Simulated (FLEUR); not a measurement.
The system is Si.

```xyz
2
Lattice="0.0000 2.7219 2.7219 2.7219 0.0000 2.7219 2.7219 2.7219 0.0000" Properties=species:S:1:pos:R:3 pbc="T T T"
Si    2.7219    2.7219    2.7219
Si    4.0828    4.0828    4.0828
```

Program: FLEUR MaX-R8.1 (patched build s14). Alike in all runs: potentials or basis all-electron, FLAPW; no spin polarisation; cell as given; smearing fermi-dirac 0.05 eV.

Question: Order these runs on this cell by their band gap on the k mesh, lowest first.
A. level PBE0; k mesh 4 × 4 × 4; gmax 12.5 1/bohr; max iterations 30; density convergence 0.0001 me/bohr^3; kmax 4.03 1/bohr; mesh quality coarse
B. level LDA; k mesh 8 × 8 × 8; gmax 12 1/bohr; max iterations 60; density convergence 1e-05 me/bohr^3; kmax 3.88 1/bohr; mesh quality not flagged
C. level HSE06; k mesh 4 × 4 × 4; gmax 12.5 1/bohr; max iterations 30; density convergence 0.0001 me/bohr^3; kmax 4.03 1/bohr; mesh quality coarse

Answer: B (0.53 eV), C (1.33 eV), A (2.06 eV).

Caveats: some runs use coarse meshes; core states are solved in the semilocal potential (some runs).

A k mesh can miss the band edges.

Runs at the PBE level aren't shown here.

Run times: 3 timed runs behind this (inputs of 2 atoms) took 9 s to 5.3 min of wall time each, on 1 to 2 threads of Intel Xeon 6975P-C (Granite Rapids) or Intel Xeon Platinum 8488C (Sapphire Rapids). The hosts were shared with other jobs.
